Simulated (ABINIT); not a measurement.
TiTeSe:

```xyz
3
Lattice="3.6851 0.0000 0.0000 -1.8426 3.1914 0.0000 0.0000 0.0000 6.6348" Properties=species:S:1:pos:R:3 pbc="T T T"
Te    1.8426    1.0638    1.6698
Se    0.0000    2.1276    5.1062
Ti    0.0000    0.0000    6.4935
```

The cell comes from a database or a generator and needn't be the stable form of this composition.

| Item | Value |
| --- | --- |
| Program | ABINIT 10.8.3 (patched build) |
| Task | relaxation of cell and atoms |
| Functional | LDA |
| Potentials or basis | JTH PAW LDA v2.0 |
| Cutoff | 408 eV |
| k mesh | 8 × 8 × 4 |
| Occupations | fermi-dirac, width 0.05 eV |
| Spin | no spin polarisation |

At the start: pressure -4.5 GPa; volume 26.01 Å³/atom.

**Question.** How do energy, volume and symmetry change on relaxing?

**Answer.** Over 16 steps the energy falls by 45.0 meV/atom and the volume is 22.46 Å³/atom (-13.6 %); space group P3m1 (No. 156, to 0.05 Å).

Step by step:
```
step  energy change (eV)  largest force (eV/Å)  pressure (GPa)  volume (Å³)
   1              0.0000                0.2913           -4.47        78.03
   2             -0.0284                0.1384           -3.55        76.97
   3             -0.0723                0.4386            0.14        73.23
   4             -0.0759                0.3980           -0.05        73.23
   5             -0.1034                0.1096           -0.88        71.78
   6             -0.1075                0.1111           -0.53        70.71
   7             -0.1093                0.0897           -0.17        70.16
   8             -0.1123                0.0903            0.31        69.39
   9             -0.1163                0.1935            0.67        68.63
  10             -0.1215                0.3049            0.73        67.98
  11             -0.1268                0.3869            0.43        67.65
  12             -0.1308                0.3336           -0.03        67.61
  13             -0.1333                0.2044           -0.29        67.62
  14             -0.1347                0.0615           -0.26        67.57
  15             -0.1350                0.0107           -0.09        67.46
  16             -0.1350                0.0032           -0.01        67.39
```

Final structure:
```
Te Se Ti
1.0
     3.54842    0.00000    0.00000
    -1.77421    3.07302    0.00000
     0.00000    0.00000    6.18029
Te Se Ti
1 1 1
Direct
  0.66667 0.33333 0.27423
  0.33333 0.66667 0.74736
  0.00000 0.00000 0.97841
```

Timing: the LDA cell relaxation behind this (3 atoms in its input) took 9.4 min (wall time) on one thread of Arm Neoverse V1. Launch command: `abinit run.abi > log 2>&1`. The host was shared with other jobs.
